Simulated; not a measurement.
# LiNbO3 (R3c), generalised stacking fault

Theory: DFT PBE, scalar-relativistic, plane waves, PAW. Settings: plane waves to 420 eV, k-mesh 5×5×3 (Γ-centred), Gaussian smearing 0.05 eV. No spin polarisation. Energies are free energies at this smearing, counted from the undisturbed cell; pressure is positive in compression.

The starting cell (relaxed at this level):

```
Li Nb O
1.0
    -5.18969    0.00000    0.00000
    -2.59484   -4.49440    0.00000
    -2.59484   -1.49813    9.34436
Li Nb O
4 4 12
Direct
  0.35919 0.35919 0.62474
  0.85919 0.85919 0.12474
  0.10919 0.10919 0.37474
  0.60919 0.60919 0.87474
  0.49979 0.49979 0.20293
  0.99979 0.99979 0.70293
  0.24979 0.24979 0.95293
  0.74979 0.74979 0.45293
  0.26316 0.62626 0.79711
  0.76316 0.12626 0.29711
  0.01578 0.26316 0.79711
  0.51578 0.76316 0.29711
  0.62626 0.01578 0.79711
  0.12626 0.51578 0.29711
  0.51316 0.26578 0.04711
  0.01316 0.76578 0.54711
  0.26578 0.87626 0.04711
  0.76578 0.37626 0.54711
  0.87626 0.51316 0.04711
  0.37626 0.01316 0.54711
```

The cut lies on the cell's a–b face, a (0 0 -1) plane (indices in the standard cell, whose axes needn't be the Cartesian ones shown) of area 23.32 Å², between layers 0.88 Å apart. Vector c is tilted by f times 1·a + 1·b (length 8.989 Å) with the atoms' Cartesian places fixed: one unrelaxed fault a cell.

```
     f  γ (mJ/m²) shear traction, the slope of γ along the slip (GPa) gap on the mesh (eV)
0.0000          0                                                  0.0                  3.54
0.0833       4113                                                 96.1                  2.19
0.1667       8401                                                -15.0                  1.57
0.2500          ?                                                    ?                  0.95
0.3333       5905                                                  0.0                  2.23
0.4167       6191                                                 29.2                  1.10
0.5000          ?                                                    ?                  1.35
0.5833       7578                                                -99.0                  1.66
0.6667          ?                                                  0.1                     ?
0.7500      10740                                                228.8                  1.73
0.8333      25601                                                -56.8                  1.69
0.9167       7066                                               -220.8                  2.03
```

Task: Give the withheld values.

Result: γ (mJ/m²) at f = 0.2500: 5890; shear traction, the slope of γ along the slip (GPa) at f = 0.2500: -15.9; γ (mJ/m²) at f = 0.5000: 10855; shear traction, the slope of γ along the slip (GPa) at f = 0.5000: 49.4; γ (mJ/m²) at f = 0.6667: 3165; gap on the mesh (eV) at f = 0.6667: 2.28.

Cost: 12 runs of about 7.6 core-minutes in all, on Intel Xeon 6975P-C (Granite Rapids) (shared hosts).